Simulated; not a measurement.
Input, command and steps of a relaxation.

```yaml
crystal:
  lattice:
    - [0.0, 3.169, 3.169]
    - [3.169, 0.0, 3.169]
    - [3.169, 3.169, 0.0]
  atoms:
    - { symbol: Sn, position: [0.25, 0.25, 0.25] }
    - { symbol: Sn, position: [0.75, 0.75, 0.75] }
    - { symbol: Ir, position: [0.0, 0.0, 0.0] }
basis:
  ecutwfc: 420
kpoints:
  mp_grid: { grid: [12, 12, 12] }
hamiltonian:
  xc: pbe
scf:
  occupations: { method: gaussian, width: 0.1 }
output:
  forces: true
  stress: true
  eigenvalues: true
relax:
  adjacent_minimum: "off"
  f_tol: 0.005
  max_steps: 80
  cell: { stress_tol: 0.05 }
```

```bash
dft run input.yaml --threads 1 --pin off --max-ram 2560MiB --backend cpu --events-out ev --progress --plain --runs-dir out
```

Theory: DFT PBE, scalar-relativistic, plane waves, PAW.

Of 5 frames 5 are shown, positions in Å and forces in eV/Å; the SCF threshold varies from step to step. Steps run on the plane waves of an earlier cell, with a Pulay correction in the pressure. The basis is chosen afresh for the last frame, the zero of the energies, and at times for earlier ones too; energy and pressure step there, also at an unchanged geometry. The mark taken_back stands on steps that the optimiser undid.

```xyz
3
Lattice="0.0000 3.1690 3.1690 3.1690 0.0000 3.1690 3.1690 3.1690 0.0000" Properties=species:S:1:pos:R:3:forces:R:3 pbc="T T T" step=1 free_energy_over_end_meV_per_atom=16.68 pressure_GPa=5.64
Sn    1.5845    1.5845    1.5845    0.0000    0.0000    0.0000
Sn    4.7535    4.7535    4.7535    0.0000    0.0000    0.0000
Ir    0.0000    0.0000    0.0000    0.0000    0.0000    0.0000
3
Lattice="0.0000 3.3030 3.3030 3.3030 0.0000 3.3030 3.3030 3.3030 0.0000" Properties=species:S:1:pos:R:3:forces:R:3 pbc="T T T" step=2 free_energy_over_end_meV_per_atom=44.54 pressure_GPa=-7.07 taken_back
Sn    1.6515    1.6515    1.6515    0.0000    0.0000    0.0000
Sn    4.9545    4.9545    4.9545    0.0000    0.0000    0.0000
Ir    0.0000    0.0000    0.0000    0.0000    0.0000    0.0000
3
Lattice="0.0000 3.2257 3.2257 3.2257 0.0000 3.2257 3.2257 3.2257 0.0000" Properties=species:S:1:pos:R:3:forces:R:3 pbc="T T T" step=3 free_energy_over_end_meV_per_atom=1.00 pressure_GPa=-0.79
Sn    1.6129    1.6129    1.6129    0.0000    0.0000    0.0000
Sn    4.8386    4.8386    4.8386    0.0000    0.0000    0.0000
Ir    0.0000    0.0000    0.0000    0.0000    0.0000    0.0000
3
Lattice="0.0000 3.2180 3.2180 3.2180 0.0000 3.2180 3.2180 3.2180 0.0000" Properties=species:S:1:pos:R:3:forces:R:3 pbc="T T T" step=4 free_energy_over_end_meV_per_atom=0.51 pressure_GPa=-0.02
Sn    1.6090    1.6090    1.6090    0.0000    0.0000    0.0000
Sn    4.8270    4.8270    4.8270    0.0000    0.0000    0.0000
Ir    0.0000    0.0000    0.0000    0.0000    0.0000    0.0000
3
Lattice="0.0000 3.2180 3.2180 3.2180 0.0000 3.2180 3.2180 3.2180 0.0000" Properties=species:S:1:pos:R:3:forces:R:3 pbc="T T T" step=5 free_energy_over_end_meV_per_atom=0.00 pressure_GPa=-0.04
Sn    1.6090    1.6090    1.6090    0.0000    0.0000    0.0000
Sn    4.8270    4.8270    4.8270    0.0000    0.0000    0.0000
Ir    0.0000    0.0000    0.0000    0.0000    0.0000    0.0000
```

The run took 40 s on 1 thread of Arm Neoverse V1, on a shared host, peak memory 0.41 GiB.

Spin–orbit coupling is left out, which can shift energies with elements as heavy as these.